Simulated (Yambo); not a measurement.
# TiPbO3: optical spectrum with PBE

TiPbO3:

```
Pb Ti O
1.0
     3.87955    0.00000    0.00000
     0.00000    3.87955    0.00000
     0.00000    0.00000    4.28589
Pb Ti O
1 1 3
Cartesian
  0.0000 0.0000 0.5297
  1.9398 1.9398 2.4966
  1.9398 1.9398 4.2678
  1.9398 0.0000 2.1179
  0.0000 1.9398 2.1179
```

The cell is a database's computed one.

| Property | Result |
| --- | --- |
| Program | Yambo 5.3.0 |
| Task | optical spectrum |
| Functional | PBE |
| Potentials or basis | PseudoDojo 0.4.1 SR PBE standard |
| Cutoff | 1143 eV |
| Density cutoff | 4572 eV |
| k mesh | 8 × 8 × 8 |
| Occupations | fixed |
| Spin | no spin polarisation |
| k mesh of the self-consistent run | 8 × 8 × 8 |
| Direction of the field or of q to 0 | x |
| Broadening | 0.05 eV |
| Kernel | none (independent particles) |
| Top of the energy range | 30 eV |
| Energy points | 150 |
| Correction of the levels | none |
| Bands in the response | 37 |

```yaml
Band_gap_on_the_k_mesh_mean-field_level: 1.78 eV, indirect (least direct gap 2.43 eV)
Electronic_dielectric_constant_along_the_field: 7.05
```

Dielectric function (along the field direction of the input):
```csv
energy (eV),real part,imaginary part
0.40,7.08,0.06
1.41,7.56,0.07
2.42,9.18,0.19
3.42,13.37,5.20
4.43,7.04,9.02
5.44,4.63,6.19
6.44,3.46,9.54
7.45,-1.26,7.06
8.46,-3.16,4.27
9.46,-2.96,2.56
10.67,-1.30,1.00
11.68,0.12,0.59
12.68,0.97,1.20
13.69,0.71,1.61
14.70,0.42,1.04
15.70,0.51,1.46
16.71,0.40,1.15
17.72,0.24,1.62
18.72,-0.36,1.11
19.93,0.27,1.10
```

Energy-loss function:
| energy (eV) | loss |
| --- | --- |
| 0.0 | 0.001 |
| 1.2 | 0.001 |
| 2.6 | 0.005 |
| 3.8 | 0.037 |
| 5.2 | 0.108 |
| 6.4 | 0.093 |
| 7.9 | 0.183 |
| 9.1 | 0.201 |
| 10.5 | 0.367 |
| 11.7 | 1.641 |
| 13.1 | 0.470 |
| 14.3 | 0.889 |
| 15.7 | 0.610 |
| 16.9 | 0.651 |
| 18.3 | 0.576 |
| 19.5 | 1.068 |
| 20.9 | 0.861 |
| 22.1 | 0.625 |
| 23.6 | 10.867 |
| 24.8 | 0.161 |
| 26.2 | 0.093 |
| 27.4 | 0.344 |
| 28.8 | 0.370 |
| 30.0 | 0.517 |

It took 4.5 min on 1 thread of Arm Neoverse V2, on a shared host.

Caveat: spectra need much finer meshes, so this one isn't converged; independent-particle spectra lack excitons; spin-orbit coupling is left out, which as a rule narrows the gap of such compounds by several tenths of an eV. A k mesh can miss the band edges.
